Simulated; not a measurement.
Density of states of KMgH₃ (Pm-3m, a = 4.025 Å, b = 4.025 Å, c = 4.025 Å, α = 90.00°, β = 90.00°, γ = 90.00°), in states per eV and primitive cell, averaged over bins of 0.4 eV. All numbers below come from DFT PBE, scalar-relativistic, plane waves, PAW.

Settings: cutoff 420 eV, Γ-centred mesh 8×8×8 on the computed 5-atom cell, Gaussian smearing of 0.02 eV; no spin polarisation.

The cell is relaxed at this level. The states (both spins) are summed by tetrahedra on a 12×12×12 mesh at the self-consistent density. Energies are bin centres; the table starts no lower than −8 eV and ends at 6 eV, or lower where the solved bands end.

The gap is 2.45 eV at this level, with the zero inside it.

| E − E_F (eV) | total | H 1s | Mg 3s | K 4s | K 3p |
| --- | --- | --- | --- | --- | --- |
| -6.45 | 0.17 | 0.07 | 0.04 | 0.05 | 0.00 |
| -6.05 | 0.38 | 0.18 | 0.09 | 0.09 | 0.01 |
| -5.65 | 0.57 | 0.29 | 0.15 | 0.11 | 0.02 |
| -5.25 | 0.87 | 0.49 | 0.23 | 0.11 | 0.03 |
| -4.85 | 1.19 | 0.73 | 0.34 | 0.07 | 0.04 |
| -4.45 | 1.00 | 0.67 | 0.27 | 0.03 | 0.02 |
| -4.05 | 0.61 | 0.45 | 0.14 | 0.01 | 0.01 |
| -3.65 | 0.75 | 0.60 | 0.04 | 0.10 | 0.01 |
| -3.25 | 2.75 | 2.47 | 0.03 | 0.16 | 0.03 |
| -2.85 | 2.20 | 2.03 | 0.03 | 0.05 | 0.02 |
| -2.45 | 1.70 | 1.58 | 0.02 | 0.02 | 0.01 |
| -2.05 | 1.48 | 1.39 | 0.01 | 0.01 | 0.00 |
| -1.65 | 1.19 | 1.14 | 0.00 | 0.00 | 0.00 |
| -1.25 | 0.15 | 0.15 | 0.00 | 0.00 | 0.00 |
| -0.85 | 0.00 | 0.00 | 0.00 | 0.00 | 0.00 |
| -0.45 | 0.00 | 0.00 | 0.00 | 0.00 | 0.00 |
| -0.05 | 0.00 | 0.00 | 0.00 | 0.00 | 0.00 |
| 0.35 | 0.00 | 0.00 | 0.00 | 0.00 | 0.00 |
| 0.75 | 0.00 | 0.00 | 0.00 | 0.00 | 0.00 |
| 1.15 | 0.00 | 0.00 | 0.00 | 0.00 | 0.00 |
| 1.55 | 0.06 | 0.00 | 0.05 | 0.00 | 0.00 |
| 1.95 | 0.13 | 0.01 | 0.10 | 0.00 | 0.00 |
| 2.35 | 0.26 | 0.03 | 0.17 | 0.02 | 0.00 |
| 2.75 | 0.91 | 0.07 | 0.32 | 0.29 | 0.00 |
| 3.15 | 1.23 | 0.08 | 0.28 | 0.40 | 0.00 |
| 3.55 | 1.57 | 0.12 | 0.34 | 0.41 | 0.00 |
| 3.95 | 1.96 | 0.13 | 0.29 | 0.39 | 0.00 |
| 4.35 | 2.30 | 0.13 | 0.21 | 0.14 | 0.00 |
| 4.75 | 3.24 | 0.08 | 0.11 | 0.09 | 0.00 |
| 5.15 | 2.71 | 0.07 | 0.07 | 0.13 | 0.00 |
| 5.55 | 2.39 | 0.09 | 0.10 | 0.17 | 0.00 |

The columns after the total are the Löwdin projections on the occupied valence shells of the potentials. The rest of the total lies in shells that are empty in the free atom, which aren't projected, and between the atoms.

Time and hardware: 4 timed runs behind this took 4.1 to 73 s of wall time each, on one thread (processor not recorded). For example: PBE single point, 73 s. Launch command of the longest: `dft run input.yaml --threads 1 --pin off --max-ram 2560MiB --backend cpu --events-out ev --progress --plain --runs-dir out`. The program was a development build.
